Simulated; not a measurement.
Write the native input for the program that does the following.

```
Task                                : band structure
Functional                          : PBEsol
Potentials or basis                 : built-in PAW
Cutoff                              : 420 eV (not typed: the program's choice for these potentials)
k mesh                              : 10 × 10 × 8
Occupations                         : fermi-dirac, width 0.05 eV
Spin                                : no spin polarisation
Hubbard terms                       : Nb d U = 5 eV
Path                                : [["G", "M", "K", "G", "A", "L", "H", "A"], ["L", "M"], ["K", "H"]]
Points for each segment of the path : 14
Hubbard projectors                  : ortho-atomic (the default)
Double counting                     : fll (the default)
```

NbB2:

```
Nb B
1.0
     3.08600    0.00000    0.00000
    -1.54300    2.67255    0.00000
     0.00000    0.00000    3.30600
Nb B
1 2
Direct
  0.00000 0.00000 0.00000
  0.66667 0.33333 0.50000
  0.33333 0.66667 0.50000
```

These files were run (other wordings do the same):

input.yaml

```yaml
crystal:
  lattice:
    - [3.086, 0.0, 0.0]
    - [-1.543, 2.6725543961, 0.0]
    - [0.0, 0.0, 3.306]
  atoms:
    - { symbol: Nb, position: [0.0, 0.0, 0.0] }
    - { symbol: B, position: [0.6666666667, 0.3333333333, 0.5] }
    - { symbol: B, position: [0.3333333333, 0.6666666667, 0.5] }
hamiltonian:
  xc: pbesol
  pseudopotentials: { kind: paw }
  hubbard: { sites: [{ species: Nb, l: d, u_eff: 5.0 }] }
kpoints:
  mp_grid: { grid: [10, 10, 8] }
  band_path:
    path:
      - [[0.0, 0.0, 0.0], [0.5, 0.0, 0.0], [0.3333333333, 0.3333333333, 0.0], [0.0, 0.0, 0.0], [0.0, 0.0, 0.5], [0.5, 0.0, 0.5], [0.3333333333, 0.3333333333, 0.5], [0.0, 0.0, 0.5]]
      - [[0.5, 0.0, 0.5], [0.5, 0.0, 0.0]]
      - [[0.3333333333, 0.3333333333, 0.0], [0.3333333333, 0.3333333333, 0.5]]
    npoints: 14
scf:
  occupations: { method: fermi_dirac, width: 0.05 }
  n_extra_bands: 7
output:
  forces: true
  stress: true
  eigenvalues: true
  fatbands: false
```

Potentials or basis: built-in PAW.

Run with:

```sh
$ dft run input.yaml --threads 2 --pin off --max-ram 5632MiB --backend cpu --events-out ev --progress --plain --runs-dir out
```

Results of the run:

```yaml
Pressure: 2.1 GPa
Band_gap_on_the_k_mesh: none (metal or under the smearing width)
```

Caveat: U without spin polarisation on a metal has little footing; the PAW data sets come from PBE, with cores solved anew for the run's functional, which leaves a small shift of forces and pressure; the U is typed as a test and isn't derived for this compound.

It took 1.7 s on 2 threads of Intel(R) Xeon(R) 6975P-C (Granite Rapids), on a shared host, peak memory 0.37 GiB.
